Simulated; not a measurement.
A plane-wave DFT run (scalar-relativistic PAW potentials unless the input names others): input and command.

```yaml
crystal:
  lattice:
    - [2.5343707505, 0.0, 0.0]
    - [-1.2671853752, 2.1948294526, 0.0]
    - [0.0, 0.0, 3.7917197537]
  atoms:
    - { symbol: Co, position: [0.6666666506, 0.3333333494, 0.25], spin: 1.84 }
    - { symbol: Co, position: [0.3333333494, 0.6666666506, 0.75], spin: 1.84 }
basis:
  ecutwfc: 420
kpoints:
  mp_grid: { grid: [24, 24, 14] }
hamiltonian:
  xc: pbe
scf:
  occupations: { method: gaussian, width: 0.1 }
  max_iter: 1
output:
  forces: true
  eigenvalues: true
  stress: true
magnetization:
  spin_polarized: true
```

```bash
dft run input.yaml --threads 1 --pin off --max-ram 2560MiB --backend cpu --events-out ev --progress --plain --runs-dir out
```

Abridged log:
```
Pseudopotentials: kind: paw
Pseudopotential: Co, paw, valence charge 17, recommended cutoff 420 eV (normal)
Functional definition: PBE
Crystal: 2 atoms, lattice volume = 21.091 Å³
Basis set: ecut = 420 eV, 439 PW (Γ), exchange–correlation on 36×36×54 points (8 copies of the dense FFT grid, shifted against one another)
Bands: 23, of which v1, the nominal top of the filled ones, is band 17 counted from 1 (16 counted from 0)
Symmetry: 24 space group operations
Space group: P63/mmc (ITA 194), of the structure as read, at distance tolerance 2.8e-5 Å
Magnetic group: BNS 194.263 (UNI 1493), of the structure as read, at distance tolerance 2.8e-5 Å
k-points: 488 of 8064
Initial density: superposition of atomic densities (chi_scale 0.1, normalization cell)
Starting moments: Σ|m| = 3.68 μB on 2 of 2 sites
Initial wavefunctions: pseudopotential atomic-orbital guess
Functional: x = pbe(κ = 0.804, μ = 0.21951497), c = pbe(β = 0.06672455)
SCF iter   1: F=—  HF=-10251.465158 eV  |F-HF|=—  |Δ(HF+E_count)|=         —  Δρ=8.72e-2 (↑5.73e-2 ↓8.72e-2) dr2=2.47e0  dr2_m=6.78e-2  M=3.234 μB ∫|m|=3.373 μB  β_m=0.30  ethr=3.10e-3  ⟨swp⟩=4.2  Hψ=205983  notcnv=0
Mixer restart at iter 1: flushing history
```

Problem. Find the fault.

Solution. The fault is too few SCF iterations (scf.max_iter: not typed → 1, the first being the value of the sound run). Setting it back cures it. The log, from which this was withheld above, says: «Error: did not converge after 1 iterations: dr2 = 2.47e0 (threshold 1.00e-7), under the density mixer `msr1`, which `scf.mixing.algorithm: auto` chose by the deck's other keys (type `scf.mixing.algorithm: msr1` to keep it); raise `scf.max_iter`, which need not help a stalled SCF, or adjust the mixing (`scf.mixing`) or, under a smearing, its width (`scf.occupations.width` …» The run stopped without converging. A reference run on usual settings, whose relaxation ended at this geometry, converged, and the end of its own relaxation has pressure 8.09 GPa, largest force 0.000 eV/Å, no gap on the mesh (its cell was held, or driven to that pressure on purpose).

The run took 3.5 s on 1 thread of AMD EPYC 9R45 96-Core Processor (Zen 5) (shared host), peak memory 0.61 GiB.